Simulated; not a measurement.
ZrS: a faulty run and its cure

Someone meant to compute ZrS with PBE, plane waves and PAW and wrote this input.

```yaml
crystal:
  lattice:
    - [0.0, 2.625, 2.625]
    - [2.625, 0.0, 2.625]
    - [2.625, 2.625, 0.0]
  atoms:
    - { symbol: Zr, position: [0.0, 0.0, 0.0] }
    - { symbol: S, position: [0.5, 0.5, 0.5] }
basis:
  ecutwfc: 420
kpoints:
  mp_grid: { grid: [14, 14, 14] }
hamiltonian:
  xc: pbe
scf:
  occupations: { method: gaussian, width: 0.1 }
  max_iter: 2
  convergence: { accept_max_iter: true }
  initial_density: { chi_scale: 0, normalization: atom }
output:
  forces: true
  stress: true
  eigenvalues: true
```

Command:

```bash
dft run input.yaml --threads 1 --pin off --max-ram 2560MiB --backend cpu --events-out ev --progress --plain --runs-dir out
```

From the log (HF is the Harris–Foulkes energy, dr2 the density residual in eV):

```text
Warning: output.stress: scf.convergence.accept_max_iter lets an SCF close with its threshold on dr2 unmet. What such a close leaves in the stress no threshold then bounds, and a free energy that looks settled does not show it. To mend it, remove scf.convergence.accept_max_iter
Pseudopotential: Zr, paw, valence charge 12, recommended cutoff 420 eV (normal)
Pseudopotential: S, paw, valence charge 6, recommended cutoff 420 eV (normal)
Crystal: 2 atoms, lattice volume = 36.176 Å³
Basis set: ecut = 420 eV, 725 PW (Γ), exchange–correlation on 50×50×50 points (8 copies of the dense FFT grid, shifted against one another)
Bands: 13, of which v1, the nominal top of the filled ones, is band 9 counted from 1 (8 counted from 0)
Symmetry: 48 space group operations
Space group: Fm-3m (ITA 225), of the structure as read, at distance tolerance 3.3e-5 Å
k-points: 104 of 2744
Initial density: superposition of atomic densities
SCF iter   1: HF=-5088.849910 eV  Δρ=3.16e-2  dr2=5.91e-1
automatic band count: the SCF goes on with 17 bands, as 13 were too few: the levels above may hold too much charge
SCF iter   2: F=-5088.630854 eV  HF=-5088.710269 eV  Δρ=1.61e-2  dr2=1.25e-1
stopped at the declared iteration budget: scf.max_iter = 2 spent with dr2 = 1.3e-1 eV against the standard gate 1.0e-7 eV (scf.convergence.accept_max_iter; the run is reported unconverged — every observable carries the unconverged density's error)
SCF 1 stopped at its iteration budget after 2 iterations (unconverged): F = -5088.630854 eV  dr2 = 1.25e-1
SCF stopped at the declared iteration budget after 2 iterations (unconverged)
Free energy (F): -5088.630854 eV
E sigma→0 (E₀):  -5088.627095 eV
Entropy (-TS):   -0.007519 eV (-3.759 meV/atom)
Fermi energy:    14.689654 eV
--- Forces (eV/Å), atoms counted from 1 ---
  atom   1  Zr     0.00000000    -0.00000000     0.00000000
  atom   2  S     -0.00000000     0.00000000    -0.00000000
--- Stress (GPa, compression-positive) ---
       -1.229652       0.000000      -0.000000
        0.000000      -1.229652       0.000000
       -0.000000       0.000000      -1.229652
  P = ⅓ Tr σ = -1.2297 GPa (-12.297 kbar)
```

**Question.** Why did this happen?

**Answer.** The fault is an unconverged density accepted at the iteration limit. The numbers come from a density that isn't self-consistent. The cure is a higher limit and no acceptance.

Fix (which also takes the starting density of the reference run):

```diff
 scf:
-  max_iter: 2
-  convergence: { accept_max_iter: true }
-  initial_density: { chi_scale: 0, normalization: atom }
```

The mended run converges, with a pressure of -1.62 GPa, no gap.

Time of the mended run: 2.4 s on 1 thread of Intel(R) Xeon(R) 6975P-C (Granite Rapids) (shared host), peak memory 0.39 GiB.